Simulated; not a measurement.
Crystal: NiPt.

```
Pt Ni
1.0
     1.35360    0.78150    4.22965
    -1.35360    0.78150    4.22965
     0.00000   -1.56300    4.22965
Pt Ni
1 1
Direct
  0.50000 0.50000 0.50000
  0.00000 0.00000 0.00000
```

The cell comes from a database or a generator and needn't be the stable form of this composition.

Base run:

```yaml
Program: an electronic-structure code
Functional: PBEsol
Potentials_or_basis: all-electron LAPW, scalar-relativistic
Cutoff: 289 eV (chosen from the basis error)
Basis_error_allowed: 0.001 eV/atom
k_mesh: 11 × 11 × 11
Occupations: fermi-dirac, width 0.05 eV
Spin: collinear spin, ferromagnetic start
Starting_moments: "[0.0, 1.0] μB"
```

Its results: pressure -7.2 GPa; net moment 1.03 μB per cell; site moments Pt +0.25; Ni +0.82 μB.

Problem. The run is repeated on the same cell with these changes: functional from PBEsol to LDA. What comes out?

Solution. Pressure -13.3 GPa; net moment 1.00 μB per cell; site moments Pt +0.24; Ni +0.78 μB.

LDA binds more tightly than PBEsol, so the same cell stands under less pressure.

Wall time of the runs with 2 atoms in the input: PBEsol band structure, 90 s; LDA band structure, 90 s. They ran on 2 threads of AMD EPYC 7R43 (Zen 3). This isn't a like-for-like benchmark. The hosts were shared with other jobs. The program was a development build.
